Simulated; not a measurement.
A crystal relaxed with r2SCAN in a plane-wave code has space group Pa-3 (No. 205) and a = 4.834 Å.

```csv
atom,site,x,y,z
Mg,4a,0.0000,0.5000,0.5000
Xx,8c,0.4112,0.0888,0.9112
```

r2SCAN gives an indirect gap of 4.69 eV, from Γ to k = (0.229, 0.234, 0.234); the least direct gap is 4.82 eV at Γ–X (0.80 of the way from Γ). The HSE06 gap is indirect, 6.35 eV (Γ to k = (0.229, 0.234, 0.234)), below the direct gap of 6.49 eV at Γ–X (0.80 of the way from Γ). Meshes: r2SCAN 6×6×6, HSE06 4×4×4. r2SCAN's ε∞ is 2.8 in all directions.

Problem. Which element is Xx?
A. O
B. Te
C. S
D. Se

Solution. A. Xx is O: MgO₂ (Pa-3) from a database structure. Mg has 6 O at 2.08 Å; O has 1 O at 1.49 Å and 3 Mg at 2.08 Å.

Calculated for a static, non-magnetic cell.

Where an edge lies off the special points, it is a point of the mesh or the k point where a search put PBE's edge or least direct gap, reused for the other functionals, whose own edges may lie a little apart.

Coordinates of k points refer to the reciprocal vectors of the primitive cell of the runs.

The meshes of the hybrids are coarse, so their gaps aren't converged to the digits shown.

Run times: 8 timed runs behind this (inputs of 12 atoms) took 7.2 s to 7.9 min of wall time each (median 62 s), on 4 threads of Intel Xeon at 2.5 GHz (Skylake/Cascade Lake). The hosts were shared with other jobs. The program was a development build.
